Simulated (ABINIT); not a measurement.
Runs of ABINIT 10.8.3 (patched build) on P. It takes space group Cmce (No. 64, orthorhombic). Conventional cell: a = 3.295 Å, b = 10.930 Å, c = 4.544 Å, α = 90.00°, β = 90.00°, γ = 90.00°. Around P (site symmetry m) lie 3 P at 2.20 to 2.25 Å. 

```tsv
task	level	potentials or basis	cell	cutoff (eV)	cell freedom (optcell)	optimiser (ionmov)	cutoff smearing ecutsm (Ha)	force stop (Ha/bohr)	fine-grid cutoff	gap on the mesh (eV)	pressure (GPa)	relaxed volume (Å³/atom)	largest force (eV/Å)
relaxation of cell and atoms	PBE	PseudoDojo NC SR PBE v0.4.1 standard	relaxed	599	2	2	0.5	2e-05	-	0.12	0.0	(b)	-
relaxation of cell and atoms	LDA	PseudoDojo NC SR LDA v0.4.1 standard	relaxed	653	2	2	0.5	2e-05	-	none	0.0	17.04	-
single point	revPBE	PseudoDojo NC SR PBE v0.4.1 standard	as given	599	-	-	-	-	-	(c)	3.0	-	(a)
single point	LDA	PseudoDojo NC SR LDA v0.4.1 standard	as given	490	-	-	-	-	-	none	-2.3	-	0.19
positron lifetime	PBEsol	JTH PAW PBE v2.0	as given	408	-	-	-	-	816.342 eV	none	-0.6	-	0.34
```

Alike in all rows: no spin polarisation; k mesh 6 × 6 × 4; smearing fermi-dirac 0.05 eV.

Task: Fill in the values left out.

Result: (a) 0.32; (b) 21.19; (c) 0.15.

Caveats: the volume moved by over 15 % (some runs); the potentials were made for another functional, which shifts forces and pressure (some runs); the PAW basis is incomplete for the positron (some runs); the PAW data sets were made with another functional, which shifts forces and pressure a little (some runs).

A k mesh can miss the band edges.

A gap of «none» marks a metal or a gap under the smearing width.

Not every run made on this cell is shown here.

Timing: 5 timed runs behind this (inputs of 4 atoms) took 12 s to 5.7 min of wall time each (median 47 s), on 1 to 4 threads or MPI ranks of various AMD EPYC, Arm Neoverse and Intel Xeon processors. Of these: LDA single point, 12 s on 4 MPI ranks; revPBE single point, 47 s on one thread; PBE cell relaxation, 3.3 min on 4 MPI ranks; LDA cell relaxation, 5.7 min on 4 MPI ranks. The times give a sense of scale, and aren't a controlled comparison. The hosts were shared with other jobs, which can slow a run.
